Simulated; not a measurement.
Method: DFT PBE, scalar-relativistic, plane waves, PAW. Settings: cutoff 420 eV, Γ-centred meshes spaced at most about 0.3 Å⁻¹ (2π included), Gaussian smearing. No spin polarisation.

These are static total energies at zero pressure.

Two forms of SnO₂ were relaxed alike.

A.

Space group P4_2/mnm (No. 136). a = 4.827 Å, b = 4.827 Å, c = 3.238 Å, α = 90.00°, β = 90.00°, γ = 90.00°
```
atom  site  symmetry       x       y       z
  Sn    2a      m.mm  0.5000  0.5000  0.5000
   O    4f      m.2m  0.1934  0.8066  0.5000
```

B.

Space group I4_1/amd:1 (No. 141). a = 4.052 Å, b = 4.052 Å, c = 10.363 Å, α = 90.00°, β = 90.00°, γ = 90.00°
| atom | site | symmetry | x | y | z |
| --- | --- | --- | --- | --- | --- |
| Sn | 4a | -4m2 | 0.0000 | 0.5000 | 0.2500 |
| O | 8e | 2mm. | 0.5000 | 0.5000 | 0.2976 |

Task: Which would you expect to be lower, and how large is the difference?

Result: A is lower, by 57 meV/atom. A has the rutile type, space group P4_2/mnm (No. 136), 12.6 Å³/atom and a gap of 0.68 eV on its mesh; B has the anatase type, space group I4_1/amd (No. 141), 14.2 Å³/atom and a gap of 1.32 eV. The denser one is the lower, and pressure would at first widen the difference. In A, Sn is surrounded by 6 O at 2.09 Å; around O lie 3 Sn at 2.09 Å. In B, around Sn lie 6 O at 2.09–2.10 Å; O has 3 Sn at 2.09–2.10 Å. Origin: A, reached from a measured cell (COD), among other starts; B, reached from a Materials Project cell.

Kohn–Sham gaps at this level usually fall short of measured ones.
